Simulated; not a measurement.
**GeAs: strain and displacement**

```
CELL_PARAMETERS angstrom
-1.85750 1.85750 2.91600
1.85750 -1.85750 2.91600
1.85750 1.85750 -2.91600
ATOMIC_POSITIONS crystal
Ge 0.00000 0.00000 0.00000
As 0.41400 0.41400 0.00000
```

Atoms are numbered in the order listed.

The cell comes from COD entry 1528444, which wasn't checked; take it as a given geometry.

Theory: DFT, PBE, PAW with the program's default frozen-core files, scalar-relativistic.

Numerical set-up: a Γ-centred 13×13×15 k mesh, Fermi–Dirac smearing of 0.05 eV, cutoff 420 eV, no spin polarisation; this mesh doesn't keep the crystal's whole symmetry, which leaves small spurious terms.

The unchanged cell is at 3.60 GPa.

In a metal, stresses and small energies carry noise from the k mesh.

x, y and z are the Cartesian axes of the cell as listed; fractional coordinates follow a strain, and an engineering shear is twice the off-diagonal strain component.

Question: One change gave: energy change -10.0 meV/atom; stress change (xx, yy, zz, yz, xz, xy) 3.34, 3.34, -6.12, -0.01, -0.01, 0.00 GPa, compression positive; change of the force on Ge1 (0.002, 0.002, 0.500) eV/Å. Which change was it?
A. z strained by +3 % at fixed volume
B. atom 1 (Ge) moved by (0.0000, 0.0000, 0.0300) Å
C. z strained by -1.5 % at fixed volume

Answer: A. For z strained by -1.5 % at fixed volume: energy change +19.4 meV/atom; stress change (xx, yy, zz, yz, xz, xy) -1.58, -1.58, 3.79, -0.01, -0.01, 0.12 GPa, compression positive; change of the force on Ge1 (-0.002, -0.002, -0.304) eV/Å. For atom 1 (Ge) moved by (0.0000, 0.0000, 0.0300) Å: energy change +12.5 meV/atom; stress change (xx, yy, zz, yz, xz, xy) -0.23, -0.23, 2.06, -0.01, -0.01, 0.03 GPa, compression positive; change of the force on Ge1 (-0.001, -0.001, -0.311) eV/Å.

Question: What force constant does this one finite step give for Ge1 along its displacement (all its periodic images move with it)?

Answer: k = −ΔF·u/|u|² = 10.38 eV/Å², so the force pulls the atom back.

Timing: 4 timed runs behind this (inputs of 2 atoms) needed 60 s to 1.7 min of wall time each, on one thread (processor not recorded). The program was a development build.
